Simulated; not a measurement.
Bands of BaSn2

```
CELL_PARAMETERS angstrom
4.71383 0.00000 0.00000
-2.35691 4.08229 0.00000
0.00000 0.00000 5.64353
ATOMIC_POSITIONS crystal
Ba 0.00000 0.00000 0.50000
Sn 0.66667 0.33333 0.89831
Sn 0.33333 0.66667 0.10169
```

Atoms are numbered in the order listed.

Structure from Materials Project entry mp-567510 (possibly hypothetical), not relaxed further.

No spin–orbit coupling, which matters for the heavy atoms here.

Computed with DFT, PBEsol, all-electron LAPW, scalar-relativistic.

Settings: a Γ-centred 10×10×7 k mesh, Fermi–Dirac smearing of 0.05 eV, basis error target 1 meV/atom, no spin polarisation.

Points in fractions of the reciprocal vectors of this cell: Γ (0, 0, 0), M (0.5, 0, 0), K (0.333, 0.333, 0), A (0, 0, 0.5), L (0.5, 0, 0.5), H (0.333, 0.333, 0.5). The path joins them by straight lines in the order Γ–M–K–Γ–A–L–H–A–L; legs that retrace an earlier one aren't tabulated. Energies are in eV from the Fermi level.

Task: Metal or insulator at this level of theory?

Result: No gap opens: metallic or semimetallic.

Task: Tabulate bands 32 to 39, counted from the lowest band of the run, along the path.

Result: 
| k (1/Å) | point | band 32 | band 33 | band 34 | band 35 | band 36 | band 37 | band 38 | band 39 |
| --- | --- | --- | --- | --- | --- | --- | --- | --- | --- |
| 0.00 | Γ | -9.68 | -4.04 | -1.38 | -1.24 | -1.24 | 0.23 | 1.98 | 1.98 |
| 0.11 |  | -9.63 | -4.16 | -1.40 | -1.32 | -1.28 | 0.44 | 1.58 | 1.92 |
| 0.22 |  | -9.48 | -4.49 | -1.71 | -1.38 | -1.16 | 0.76 | 1.21 | 1.82 |
| 0.33 |  | -9.24 | -4.97 | -2.03 | -1.53 | -0.94 | 0.55 | 1.49 | 1.72 |
| 0.44 |  | -8.92 | -5.53 | -2.33 | -1.68 | -0.74 | 0.38 | 1.36 | 1.62 |
| 0.55 |  | -8.54 | -6.10 | -2.57 | -1.80 | -0.59 | 0.27 | 1.03 | 1.53 |
| 0.66 |  | -8.15 | -6.62 | -2.72 | -1.89 | -0.46 | 0.10 | 0.87 | 1.47 |
| 0.77 | M | -7.93 | -6.89 | -2.77 | -1.92 | -0.38 | -0.01 | 0.84 | 1.45 |
| 0.83 |  | -7.92 | -6.89 | -2.79 | -2.00 | -0.46 | 0.12 | 0.90 | 1.54 |
| 0.90 |  | -7.88 | -6.89 | -2.88 | -2.15 | -0.65 | 0.41 | 1.10 | 1.73 |
| 0.96 |  | -7.81 | -6.91 | -3.06 | -2.21 | -0.90 | 0.69 | 1.47 | 1.89 |
| 1.02 |  | -7.72 | -6.94 | -3.29 | -2.18 | -1.15 | 0.95 | 1.87 | 1.97 |
| 1.09 |  | -7.60 | -7.01 | -3.49 | -2.09 | -1.39 | 1.19 | 1.77 | 2.47 |
| 1.15 |  | -7.45 | -7.12 | -3.62 | -1.95 | -1.61 | 1.41 | 1.66 | 2.74 |
| 1.21 | K | -7.28 | -7.28 | -3.67 | -1.80 | -1.80 | 1.56 | 1.56 | 2.77 |
| 1.34 |  | -7.72 | -6.87 | -3.51 | -2.07 | -1.42 | 1.43 | 1.48 | 2.73 |
| 1.47 |  | -8.21 | -6.37 | -3.11 | -2.19 | -1.05 | 1.18 | 1.42 | 2.28 |
| 1.59 |  | -8.69 | -5.80 | -2.56 | -2.17 | -0.83 | 0.99 | 1.53 | 1.82 |
| 1.72 |  | -9.10 | -5.20 | -2.02 | -1.99 | -0.88 | 0.91 | 1.63 | 1.71 |
| 1.85 |  | -9.41 | -4.63 | -1.76 | -1.53 | -1.10 | 1.02 | 1.05 | 1.83 |
| 1.98 |  | -9.61 | -4.20 | -1.43 | -1.31 | -1.29 | 0.50 | 1.49 | 1.91 |
| 2.10 | Γ | -9.68 | -4.04 | -1.38 | -1.24 | -1.24 | 0.23 | 1.98 | 1.98 |
| 2.18 |  | -9.65 | -4.11 | -1.33 | -1.22 | -1.22 | 0.26 | 1.83 | 1.83 |
| 2.26 |  | -9.59 | -4.29 | -1.20 | -1.17 | -1.17 | 0.34 | 1.54 | 1.54 |
| 2.34 |  | -9.50 | -4.53 | -1.09 | -1.09 | -1.03 | 0.48 | 1.23 | 1.23 |
| 2.42 |  | -9.40 | -4.78 | -0.99 | -0.99 | -0.86 | 0.67 | 0.94 | 0.94 |
| 2.50 |  | -9.30 | -4.99 | -0.88 | -0.88 | -0.72 | 0.70 | 0.70 | 0.89 |
| 2.58 |  | -9.23 | -5.13 | -0.79 | -0.79 | -0.63 | 0.53 | 0.53 | 1.09 |
| 2.66 | A | -9.20 | -5.18 | -0.75 | -0.75 | -0.60 | 0.46 | 0.46 | 1.19 |
| 2.77 |  | -9.17 | -5.16 | -1.55 | -0.93 | -0.07 | 0.40 | 0.67 | 1.46 |
| 2.88 |  | -9.09 | -5.13 | -2.33 | -1.29 | -0.36 | 0.68 | 1.08 | 1.79 |
| 2.99 |  | -8.94 | -5.21 | -2.85 | -1.64 | -0.77 | 0.79 | 1.54 | 1.96 |
| 3.10 |  | -8.75 | -5.51 | -2.98 | -1.94 | -1.16 | 0.81 | 2.02 | 2.11 |
| 3.21 |  | -8.52 | -5.94 | -2.81 | -2.16 | -1.51 | 0.83 | 2.15 | 2.52 |
| 3.32 |  | -8.29 | -6.33 | -2.51 | -2.30 | -1.84 | 0.85 | 2.05 | 2.44 |
| 3.43 | L | -8.19 | -6.50 | -2.35 | -2.23 | -2.11 | 0.86 | 1.98 | 2.39 |
| 3.49 |  | -8.17 | -6.52 | -2.44 | -2.16 | -2.09 | 0.92 | 1.96 | 2.40 |
| 3.56 |  | -8.12 | -6.59 | -2.58 | -2.07 | -2.03 | 1.08 | 1.88 | 2.42 |
| 3.62 |  | -8.05 | -6.70 | -2.71 | -1.99 | -1.96 | 1.31 | 1.74 | 2.44 |
| 3.68 |  | -7.94 | -6.85 | -2.82 | -1.94 | -1.87 | 1.55 | 1.57 | 2.42 |
| 3.75 |  | -7.80 | -7.02 | -2.90 | -1.89 | -1.79 | 1.36 | 1.82 | 2.37 |
| 3.81 |  | -7.63 | -7.22 | -2.95 | -1.84 | -1.75 | 1.22 | 2.03 | 2.29 |
| 3.87 | H | -7.43 | -7.43 | -2.97 | -1.78 | -1.78 | 1.17 | 2.18 | 2.18 |
| 4.00 |  | -7.85 | -6.95 | -2.91 | -2.05 | -1.61 | 1.35 | 1.87 | 2.40 |
| 4.13 |  | -8.25 | -6.39 | -2.73 | -2.47 | -1.37 | 1.34 | 1.89 | 2.61 |
| 4.25 |  | -8.59 | -5.80 | -2.84 | -2.43 | -1.04 | 0.96 | 2.14 | 2.61 |
| 4.38 |  | -8.86 | -5.32 | -2.92 | -2.02 | -0.64 | 0.61 | 2.02 | 2.30 |
| 4.51 |  | -9.05 | -5.14 | -2.51 | -1.51 | -0.19 | 0.34 | 1.56 | 1.93 |
| 4.63 |  | -9.16 | -5.16 | -1.68 | -1.00 | 0.06 | 0.23 | 0.83 | 1.51 |
| 4.76 | A | -9.20 | -5.18 | -0.75 | -0.75 | -0.60 | 0.46 | 0.46 | 1.19 |

Run time: the run behind this (3 atoms in its input) took 1.8 min of wall time on one thread of Arm Neoverse V2, with a peak memory of 0.68 GiB. The command was `dft run input.yaml --threads 1 --pin off --max-ram 4096MiB --backend cpu --events-out ev --progress --plain --runs-dir out`. The host was shared, so the time is rough. The program was a development build.
